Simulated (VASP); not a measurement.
# NbRu (P4/mmm) in VASP: a series of runs, part 2 of 2

VASP 6.6.1.

**4. Relaxation of cell and atoms, PBE**

File INCAR:

```
ALGO = Normal ; EDIFF = 1E-6
EDIFFG = -0.005 ; ENCUT = 600
GGA = PE ; IBRION = 2
ISIF = 3 ; ISMEAR = -1
LASPH = T ; LCHARG = F
LREAL = F ; LWAVE = F
NBANDS = 14 ; NELM = 60
NSW = 60 ; PREC = Accurate
SIGMA = 0.05
```

File KPOINTS:

```
k-points
0
Gamma
  11 11 10
```

File POSCAR:

```
NbRu
1.0
    3.0000000000      0.0000000000      0.0000000000
    0.0000000000      3.0000000000      0.0000000000
    0.0000000000      0.0000000000      3.3800000000
Ru Nb
1 1
Direct
    0.5000000000      0.5000000000      0.5000000000
    0.0000000000      0.0000000000      0.0000000000
```

Potentials or basis: VASP PAW PBE potentials, release 64 (Ru_pv, Nb_sv).

On the command line:

```bash
> cat potpaw_PBE.64/Ru_pv/POTCAR potpaw_PBE.64/Nb_sv/POTCAR > POTCAR
> mpirun -np 1 vasp_std > vasp.out
```

OUTCAR:

```text
EDIFF = 1E-6
   EDIFFG = -0.005
   ENCUT = 600
   GGA = PE
   IBRION = 2
   ISIF = 3
   ISMEAR = -1
   LASPH = T
   LREAL = F
   NELM = 60
   NSW = 60
   PREC = Accurate

 ion  position               nearest neighbor table
   1  0.500  0.500  0.500-   2 2.71   2 2.71   2 2.71   2 2.71   2 2.71   2 2.71   2 2.71   2 2.71

   2  0.000  0.000  0.000-   1 2.71   1 2.71   1 2.71   1 2.71   1 2.71   1 2.71   1 2.71   1 2.71

  LATTYP: Found a simple tetragonal cell.
 ALAT       =     3.0000000000
 C/A-ratio  =     1.1266666667

  Lattice vectors:

 A1 = (   3.0000000000,   0.0000000000,   0.0000000000)
 A2 = (   0.0000000000,   3.0000000000,   0.0000000000)
 A3 = (   0.0000000000,   0.0000000000,   3.3800000000)

Analysis of symmetry for initial positions (statically):
=====================================================================
 Subroutine PRICEL returns:
[... 383 lines left out ...]
      9       6.7220      2.00000
     10       6.8781      2.00000
     11      10.0347      2.00000
     12      10.0347      2.00000
     13      10.6912      2.00000
     14      12.7461      0.00414
[... 377 lines left out ...]
      1     -43.1930      2.00000
      2     -30.5862      2.00000
      3     -30.5770      2.00000
      4     -30.5416      2.00000
      5     -19.1665      2.00000
      6     -19.1418      2.00000
      7     -18.9960      2.00000
      8       5.7684      2.00000
      9       7.2397      2.00000
     10       7.5275      2.00000
     11       9.9339      2.00000
     12      10.0501      2.00000
     13      10.8154      2.00000
     14      12.5362      0.24270

 [... further k-points ...]

------------------------ aborting loop because EDIFF is reached ----------------------------------------

  FORCE on cell =-STRESS in cart. coord.  units (eV):
  Direction    XX          YY          ZZ          XY          YZ          ZX
  --------------------------------------------------------------------------------------
  -------------------------------------------------------------------------------------
  Total       -0.0040731     -0.0040731      0.0018356      0.0000000      0.0000000     -0.0000000
  in kB       -0.2040297     -0.2040297      0.0919498      0.0000000      0.0000000     -0.0000000
  external PRESSURE =      -0.1053698 kB  Pullay stress =       0.0000000 kB
[... 17 lines left out ...]
  FREE ENERGIE OF THE ION-ELECTRON SYSTEM (eV)
  ---------------------------------------------------
  free  energy   TOTEN  =       -19.7899512625 eV

  energy  without entropy=      -19.7741151645  energy(sigma->0) =      -19.78203321

 reached required accuracy - stopping structural energy minimisation
```

What came out:

| Property | Result |
| --- | --- |
| Free energy | -19.7900 eV |
| Relaxed volume | 15.99 Å³/atom |
| Relaxed cell | a = 3.091 Å, b = 3.091 Å, c = 3.348 Å, α = 90.00°, β = 90.00°, γ = 90.00° |
| Space group after relaxing (to 0.05 Å) | P4/mmm (No. 123) |
| Energy gained by relaxing | 37.0 meV/atom |
| Ionic steps | 12 |
| Pressure after relaxing | 0.0 GPa |

The path:
```
step  energy change (eV)  largest force (eV/Å)  pressure (GPa)  volume (Å³)
   1              0.0000                0.0000           13.16        30.42
   2              0.2625                0.0000          -22.41        36.25
   3             -0.0645                0.0000           -0.77        32.11
   4             -0.0647                0.0000           -0.39        32.05
   5             -0.0647                0.0000           -0.15        32.02
   6             -0.0717                0.0000           -0.17        32.01
   7             -0.0739                0.0000           -0.13        32.00
   8             -0.0740                0.0000           -0.11        32.00
   9             -0.0740                0.0000           -0.11        32.00
  10             -0.0740                0.0000            0.27        31.95
  11             -0.0740                0.0000            0.03        31.98
  12             -0.0740                0.0000           -0.01        31.98
```

Final structure:
```
Ru Nb
1.0
     3.09089    0.00000    0.00000
     0.00000    3.09089    0.00000
     0.00000    0.00000    3.34792
Ru Nb
1 1
Direct
  0.50000 0.50000 0.50000
  0.00000 0.00000 0.00000
```

Levels at points of the mesh, in eV from the Fermi level:
```tsv
k point	band 11	band 12	band 13	band 14
(0.00, 0.00, 0.00)	-2.40	-2.40	-1.75	0.31
(0.00, 0.00, 0.50)	-2.56	-1.89	-1.89	-0.99
```

Caveat: the bands computed are all filled at some k points, so no gap is given. PBE usually gives volumes a little too large and moduli too small.

**5. Single point, PBE**

File INCAR:

```
SYSTEM = NbRu
  PREC = Accurate
  ENCUT = 900
  EDIFF = 1E-8
  ISMEAR = -1
  SIGMA = 0.05
  LREAL = .False.
  LASPH = .True.
  NELM = 100
  ALGO = Normal
  ISIF = 2
  LWAVE = .False.
  LCHARG = .False.
  GGA = PE
  ADDGRID = .False.
```

File KPOINTS:

```
Automatic mesh
0
Gamma
  19 19 17
  0 0 0
```

POSCAR is that of step 4.

Potentials or basis: VASP PAW PBE potentials, release 64 (Ru, Nb_pv).

On the command line:

```bash
> cat potpaw_PBE.64/Ru/POTCAR potpaw_PBE.64/Nb_pv/POTCAR > POTCAR
> mpirun -np 1 vasp_std > vasp.out
```

OUTCAR:

```text
SYSTEM = NbRu
   PREC = Accurate
   ENCUT = 900
   EDIFF = 1E-8
   ISMEAR = -1
   LREAL = .False.
   LASPH = .True.
   NELM = 100
   ISIF = 2
   GGA = PE

 ion  position               nearest neighbor table
   1  0.500  0.500  0.500-   2 2.71   2 2.71   2 2.71   2 2.71   2 2.71   2 2.71   2 2.71   2 2.71

   2  0.000  0.000  0.000-   1 2.71   1 2.71   1 2.71   1 2.71   1 2.71   1 2.71   1 2.71   1 2.71

  LATTYP: Found a simple tetragonal cell.
 ALAT       =     3.0000000000
 C/A-ratio  =     1.1266666667

  Lattice vectors:

 A1 = (   3.0000000000,   0.0000000000,   0.0000000000)
 A2 = (   0.0000000000,   3.0000000000,   0.0000000000)
 A3 = (   0.0000000000,   0.0000000000,   3.3800000000)

Analysis of symmetry for initial positions (statically):
=====================================================================
 Subroutine PRICEL returns:
 Original cell was already a primitive cell.

 Routine SETGRP: Setting up the symmetry group for a
 simple tetragonal supercell.

 Subroutine GETGRP returns: Found 16 space group operations
 (whereof 16 operations were pure point group operations)
[... 178 lines left out ...]
      5       3.3187      2.00000
      6       3.5794      2.00000
      7       6.8765      2.00000
      8       6.8765      2.00000
      9       7.8930      2.00000
     10       9.4833      0.01646
     11      10.9625      0.00000
     12      13.0505      0.00000
     13      13.2514      0.00000
[... 354 lines left out ...]
  band No.  band energies     occupation
      1     -22.3202      2.00000
      2     -22.0434      2.00000
      3     -21.9048      2.00000
      4       3.9241      2.00000
      5       4.6583      2.00000
      6       5.2621      2.00000
      7       6.2469      2.00000
      8       7.2675      2.00000
      9       7.5841      2.00000
     10       8.9447      1.99496
     11       9.4836      0.01638
     12      10.1667      0.00000
     13      11.2278      0.00000

 [... further k-points ...]

------------------------ aborting loop because EDIFF is reached ----------------------------------------

  FORCE on cell =-STRESS in cart. coord.  units (eV):
  Direction    XX          YY          ZZ          XY          YZ          ZX
  --------------------------------------------------------------------------------------
  -------------------------------------------------------------------------------------
  Total        2.9210893      2.9210893      2.6851788      0.0000000      0.0000000      0.0000000
  in kB      153.8495406    153.8495406    141.4244758      0.0000000      0.0000000      0.0000000
  external PRESSURE =     149.7078523 kB  Pullay stress =       0.0000000 kB

 VOLUME and BASIS-vectors are now :
 -----------------------------------------------------------------------------
  energy-cutoff  :      900.00
  volume of cell :       30.42
      direct lattice vectors                 reciprocal lattice vectors
     3.000000000  0.000000000  0.000000000     0.333333333  0.000000000  0.000000000
     0.000000000  3.000000000  0.000000000     0.000000000  0.333333333  0.000000000
     0.000000000  0.000000000  3.380000000     0.000000000  0.000000000  0.295857988

 POSITION                                       TOTAL-FORCE (eV/Angst)
 -----------------------------------------------------------------------------------
      1.50000      1.50000      1.69000         0.000000      0.000000      0.000000
      0.00000      0.00000      0.00000         0.000000      0.000000      0.000000
 -----------------------------------------------------------------------------------
    total drift:                                0.000000     -0.000000     -0.000000

  FREE ENERGIE OF THE ION-ELECTRON SYSTEM (eV)
  ---------------------------------------------------
  free  energy   TOTEN  =       -19.5930701884 eV

  energy  without entropy=      -19.5742879198  energy(sigma->0) =      -19.58367905
```

stdout:

```text
POSCAR found type information on POSCAR RuNb
 POSCAR found :  2 types and       2 ions
 scaLAPACK will be used
 LDA part: xc-table for (Slater+PW92), standard interpolation
 POSCAR, INCAR and KPOINTS ok, starting setup
 FFT: planning ... GRIDC
 FFT: planning ... GRID_SOFT
 FFT: planning ... GRID
 WAVECAR not read
 entering main loop
```

Results:

| Quantity | Value |
| --- | --- |
| Free energy | -19.5931 eV |
| Pressure | 15.0 GPa |
| Band gap on the k mesh | none (metal or under the smearing width) |

**6. Overview**

```csv
task,potentials or basis,cell,k mesh,cutoff (eV),other keys,gap on the mesh (eV),pressure (GPa),relaxed volume (Å³/atom)
relaxation of cell and atoms,"VASP PAW PBE potentials, release 54 (Ru_pv, Nb_sv)",relaxed,9 × 9 × 8,600,-,none,0.0,15.97
relaxation of cell and atoms,"VASP PAW PBE potentials, release 54 (Ru, Nb_pv)",relaxed,9 × 9 × 8,600,-,none,0.0,16.09
relaxation of cell and atoms,"VASP PAW PBE potentials, release 64 (Ru_pv, Nb_sv)",relaxed,11 × 11 × 10,600,k = 11 × 11 × 10; NBANDS = 14,-,0.0,15.99
single point,"VASP PAW PBE potentials, release 64 (Ru, Nb_pv)",as given,19 × 19 × 17,900,-,none,15.0,-
```

Alike in all rows: level PBE; no spin polarisation; smearing fermi-dirac 0.05 eV.

Caveats: the bands computed are all filled at some k points, so no gap is given (some runs).

Absolute energies hang on the potentials; compare differences alone.
